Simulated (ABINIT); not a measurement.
Input of an ABINIT 10.8.3 (patched build) run:

The input run.abi:

```
# Pseudopotentials
pp_dirpath "./"
pseudos "Hf.GGA_PBE-JTH.xml, Te.GGA_PBE-JTH.xml"

# Structure
acell 3.9924001523 3.9924001524 7.03236271 Angstrom
rprim
     1.0000000000     0.0000000000     0.0000000000
    -0.5000000000     0.8660254038     0.0000000000
     0.0000000000     0.0000000000     1.0000000000
ntypat 2
znucl 72 52
natom 3
typat 1 2 2
xred
     0.0000000000     0.0000000000     0.0000000000
     0.6666666667     0.3333333333     0.7526993500
     0.3333333333     0.6666666667     0.2473006500

# Plane-wave basis
ecut 17.0
pawecutdg 34.0

# k points
kptopt 1
ngkpt 10 10 5
nshiftk 1
shiftk 0.0 0.0 0.0

# Exchange and correlation
ixc -116133

# Bands and occupations
nband 16
occopt 3
tsmear 0.00183747

# SCF cycle
nstep 100
tolvrs 1.0e-9

# Output
iomode 3
prtwf 0
prteig 0
prtebands 0
prtden 1
prtvha 1
prtvclmb 1
prtpot 1
```

Potentials or basis: JTH PAW PBE v2.0.

The run is started by

```bash
$ abinit run.abi > log 2>&1
```

Q: What does it give for the largest force?

A: 0.015 eV/Å.

Q: Predict the band gap on the k mesh.

A: None (metal or under the smearing width).

Forces on the atoms (eV/Å):
```
Hf   0.000  0.000  0.000
Te   0.000  0.000  0.015
Te   0.000  0.000 -0.015
```

Caveat: the PAW data sets were made with another functional, which shifts forces and pressure a little. The run has no spin-orbit coupling, so splittings on Hf, Te are missing.

The PBEsol single point behind this (3 atoms in its input) needed 83 s of wall time on one thread of Arm Neoverse V1. The host was shared with other jobs, which can slow a run.
